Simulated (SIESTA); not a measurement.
Runs of SIESTA 5.4.2 on Bi2SO2. It takes space group Pnnm (No. 58, orthorhombic). The conventional cell has a = 3.877 Å, b = 11.964 Å, c = 3.843 Å, α = 90.00°, β = 90.00°, γ = 90.00°. Bi (site symmetry m) is surrounded by 4 O at 2.24 to 2.38 Å. Around S (site symmetry 2/m) lie 8 Bi at 3.05 to 3.42 Å and 2 O at 3.45 Å. Around O (site symmetry m) lie 4 Bi at 2.24 to 2.38 Å. The cell comes from a database or a generator and needn't be the stable form of this composition.

| task | level | potentials or basis | k mesh | gap on the mesh (eV) | pressure (GPa) | V0 of scaled cells (Å³/atom) | B0 (GPa) | largest force (eV/Å) |
| --- | --- | --- | --- | --- | --- | --- | --- | --- |
| band structure | LDA | PseudoDojo 0.4 standard (LDA files), DZP (energy shift 0.003 Ry; two zetas on semicore shells) | 7 × 3 × 7 | 0.72 | (c) | - | - | 0.51 |
| band structure | PBEsol | PseudoDojo 0.4 standard (PBEsol files), DZP (energy shift 0.003 Ry; two zetas on semicore shells) | 7 × 3 × 7 | 0.72 | 2.3 | - | - | (b) |
| equation of state | PBEsol | PseudoDojo 0.4 standard (PBEsol files), DZP (energy shift 0.003 Ry; two zetas on semicore shells) | 5 × 2 × 5 | - | - | 18.17 | 116 | - |
| equation of state | LDA | PseudoDojo 0.4 standard (LDA files), DZP (energy shift 0.003 Ry; two zetas on semicore shells) | 5 × 2 × 5 | - | - | (a) | 123 | - |

Alike in all rows: no spin polarisation; cell as given; smearing fermi-dirac 0.05 eV; grid cutoff 800 Ry; energy shift 0.003 Ry.

Q: Estimate the missing entries.

A: (a) 17.73; (b) 0.79; (c) -0.6.

Caveats: the basis of atomic orbitals isn't converged, which shifts pressures, moduli and gaps; spin-orbit coupling is left out, which as a rule narrows the gap of such compounds by several tenths of an eV (some runs); the cell was scaled at fixed shape and fractional positions, which overstates the stiffness of a crystal with free parameters, most of all of layers and chains (some runs); spin-orbit coupling is left out, which moves the levels of the heavy elements (some runs).

A k mesh can miss the band edges, and the runs leave out spin-orbit coupling on Bi.

Not every run made on this cell is shown here.

Wall times with 10 atoms in the input: LDA band structure, 3.3 min; PBEsol band structure, 3.3 min; LDA equation of state, 23 min; PBEsol equation of state, 25 min. They ran on one thread of Arm Neoverse V1 or Arm Neoverse V2. The times give a sense of scale, and aren't a controlled comparison. The hosts were shared with other jobs.
